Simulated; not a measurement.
# One run on Ho2C (R-3m): spin–orbit coupling, moments along [001]

All numbers below come from DFT, PBE, PAW with the program's default frozen-core files, fully relativistic files with spin-orbit coupling.

Command: `dft run input.yaml --threads 2 --pin off --max-ram 6144MiB --backend cpu --events-out ev --progress --plain --runs-dir out`

```yaml
crystal:
  lattice:
    - [1.7847671592, 1.0304357998, 6.0657103533]
    - [-1.7847671592, 1.0304357998, 6.0657103533]
    - [0.0, -2.0608715996, 6.0657103533]
  atoms:
    - { symbol: Ho, position: [0.73974709, 0.73974709, 0.73974709], spin: 3.7, spin_axis: [0.0, 0.0, 1.0] }
    - { symbol: Ho, position: [0.26025291, 0.26025291, 0.26025291], spin: 3.7, spin_axis: [0.0, 0.0, 1.0] }
    - { symbol: C, position: [0.0, 0.0, 0.0] }
magnetization:
  noncollinear: true
  spin_orbit: true
kpoints:
  mp_grid: { grid: [9, 9, 9] }
scf:
  occupations: { method: fermi_dirac, width: 0.025 }
  convergence: { dr2_threshold: 1.0e-09 }
  max_iter: 120
hamiltonian:
  xc: pbe
  pseudopotentials: { kind: paw_fr }
output:
  eigenvalues: false
  hubbard: { sites: [{ species: Ho, l: f }] }
  write_density: true
  write_potential: true
  elf: true
  volumetric_format: npy
```

Output:

```
settings of this run that can trade accuracy for cost: output.eigenvalues: false. Do not mix this run's numbers with those of runs without the same settings; the input reference describes each key
basis.fft_grid_basis auto: the FFT boxes are laid along the combinations [[1, -1, 0], [0, 1, 0], [0, -1, 1]] of the cell's own vectors, 3.570, 6.406 and 3.570 Å long. The dense box has 24×45×24 points. Along the cell's own vectors, as sized, it would have 45×45×45, 3.52 times as many. Of the 6 symmetry operations that the crystal satisfies within crystal.symmetry.tolerance (time reversal apart; of …
Ho: projections on atomic orbitals take those of the free atom [Kr 4d10] 4f11 5s2 5p6 5d0 6s2, of charge +0.00 (hamiltonian.pseudopotentials.projection_atoms); the dataset's partial waves leave at most 4.4e-4 of an orbital's norm unspanned inside its sphere
band count auto-derived: 64 (N_el = 46.0; filled up to band 46; 56 by the electrons, moments and atoms)
Engine: dft
Pseudopotentials: kind: paw_fr
Pseudopotential: Ho, paw_fr, valence charge 21, recommended cutoff 420 eV (normal), Ho.paw#standard-fr
Pseudopotential: C, paw_fr, valence charge 4, recommended cutoff 420 eV (normal), C.paw#standard-fr
Functional definition: PBE
  parameter kappa = 0.804
  parameter beta = 0.06672455060314922
  exchange = pbe_x(kappa = kappa, mu = beta*pi^2/3)
  correlation = pbe_c(beta = beta)
Crystal: 3 atoms, lattice volume = 66.932 Å³
Basis set: ecut = 420 eV, 1293 PW (Γ), FFT grids on a1−a2, a2, −a2+a3
Bands: 64, of which v1, the nominal top of the filled ones, is band 46 counted from 1 (45 counted from 0)
Symmetry: 6 space group operations + 6 with time reversal
Magnetic group: BNS 166.101 (UNI 1331), of the structure as read, at distance tolerance 4.1e-5 Å
k-points: 85 of 729 (time reversal used)
Projection manifold: j_resolved (fully-relativistic pseudo-atomic orbitals)
Non-local potential: Ho, projectors of the file, l = 0: 3, l = 1: 4, l = 2: 4, l = 3: 6
Non-local potential: C, projectors of the file, l = 0: 2, l = 1: 4, l = 2: 2
PAW form: soft (Blöchl's): semilocal exchange-correlation on the pseudo side does not see the compensation charge
PAW one-centre angular grid: Ho, 590 points (default); XC on 64 Gauss nodes
PAW one-centre angular grid: C, 110 points (default); XC on 64 Gauss nodes
Initial density: superposition of atomic densities (chi_scale 0.1, normalization cell, long waves kept (reshape's long-wave potential 0.08 eV rms))
Starting moments: Σ|m| = 7.4 μB on 2 of 3 sites
Initial wavefunctions: pseudopotential atomic-orbital guess
Functional: x = pbe(κ = 0.804, μ = 0.2195149727645171), c = pbe(β = 0.06672455060314922)
[...]
  site 2: m = (+0.0000, +0.0000, +0.0306) μB, |m| = 0.0306 μB  (R = 1.01 Å)
Free energy (F): -22916.213046 eV
Harris-Foulkes:  -22916.213046 eV  (|F-HF|=2.04e-10)
Internal energy: -22916.202512 eV  (E = F + TS)
E sigma→0 (E₀):  -22916.207779 eV
Entropy (-TS):   -0.010534 eV (-3.511 meV/atom)
Fermi energy:    12.449967 eV
--- Per-component energies (eV) ---
  E_band       = 27.712476
  E_kinetic    = 836.521294
  E_local      = -8076.844568  (includes V_loc(G=0)·N_el)
  E_nonlocal   = 1259.198509
  E_hartree    = 3464.305922
  E_xc         = -441.094573
  E_vxc        = -511.067198  (∫ρ·V_xc dr)
  E_paw        = -14117.671179  (= ΣΔE_a)
  E_vpaw       = -408.706071  (= ΣTr[D̂ρ^β])
  E_aug_tail   = 0.000071  (compensation charges beyond the density's cutoff)
  E_ewald      = -5840.617987
  E_smearing   = -0.010534  (= −TS)
  E_closure    = -0.000000  (closes the sum)
  Σ components = -22916.213046   (vs F -22916.213046, Δ=0.00e0)
--- Occupation matrices: 2 shells (Löwdin-built; ε = 2.00e-2, provisional) ---
  Ho0 f_4F: site group C3v (3m)
  Ho0 f_4F spinor Tr n = 10.2825  λ = 0.017 0.047 0.061 0.202 0.988 0.994 0.994 0.996 0.997 0.997 0.997 0.997 0.997 0.998  [z3 0.59 E1/2(1.00) | 2× x(x2-3y2) 0.31 E1/2(1.00) | z(x2-y2) 0.28 E3/2(1.00) | 10× y(3x2-y2) 0.18 E1/2(0.70)]
  Ho1 f_4F: site group C3v (3m)
  Ho1 f_4F spinor Tr n = 10.2825  λ = 0.017 0.047 0.061 0.202 0.988 0.994 0.994 0.996 0.997 0.997 0.997 0.997 0.997 0.998  [z3 0.59 E1/2(1.00) | 2× x(x2-3y2) 0.31 E1/2(1.00) | z(x2-y2) 0.28 E3/2(1.00) | 10× y(3x2-y2) 0.18 E1/2(0.70)]
  Tr n, λ and their labels are of the run-group-symmetrised matrices; stabiliser: 12 of 24 elements of G0×{1,Θ} (closed), max defect 4.1e-15 at τ = 4.2e-3
settings of this run that can trade accuracy for cost: output.eigenvalues: false. Do not mix this run's numbers with those of runs without the same settings; the input reference describes each key
```

Site moments (μB): Ho1 (0.00, 0.00, 3.54); Ho2 (0.00, 0.00, 3.54); C3 (0.00, 0.00, 0.03). Cell moment 7.56 μB.

Without U a semilocal functional puts the f levels too near the Fermi level, which can change moments and the order of magnetic states; site and cell moments are spin moments. With open f shells a run can end in a state that isn't the lowest. The state reached may lie above the lowest one, so it isn't offered as the ground state. The magnetic state is the one that this cell and start allow. It needn't be the compound's measured order, which may need a larger cell or be absent.

It took 6.5 min on 2 threads of Arm Neoverse V1 (shared host), peak memory 1.1 GiB.
